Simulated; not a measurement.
Runs of the program on AgAu. The structure is trigonal, space group R-3m (No. 166). The conventional cell has a = 2.915 Å, b = 2.915 Å, c = 14.192 Å, α = 90.00°, β = 90.00°, γ = 120.00°. Around Au (site symmetry -3m) lie 6 Ag at 2.90 Å and 6 Au at 2.92 Å. Around Ag (site symmetry -3m) lie 6 Au at 2.90 Å and 6 Ag at 2.92 Å. The cell comes from a database or a generator and needn't be the stable form of this composition.

```csv
task,cell,k mesh,cutoff (eV),pressure (GPa)
relaxation of cell and atoms,relaxed to 30 GPa,11 × 11 × 11,-,30.0
single point,strain_z_fixed_volume = 0,11 × 11 × 11,242,(a)
band structure,as given,8 × 8 × 8,242,-4.5
relaxation of cell and atoms,relaxed,11 × 11 × 11,-,0.0
relaxation of cell and atoms,relaxed to 10 GPa,11 × 11 × 11,-,10.0
```

Alike in all rows: level PBEsol; potentials or basis all-electron LAPW, scalar-relativistic; no spin polarisation; smearing fermi-dirac 0.05 eV; basis error allowed 0.001 eV/atom.

Q: Estimate the missing entries.

A: (a) -4.8.

Caveats: the k mesh is thin for a metal, which can move the energy by tens of meV per atom (some runs).

Wall times with 2 atoms in the input: PBEsol band structure, 45 s; PBEsol single point, 2.1 min; PBEsol cell relaxation (3 runs), 6.8 to 7.5 min each. They ran on one thread of Intel Xeon at 2.5 GHz (Skylake/Cascade Lake). Each time covers all that its run computed. The hosts were shared, so the times are rough. The program was a development build.
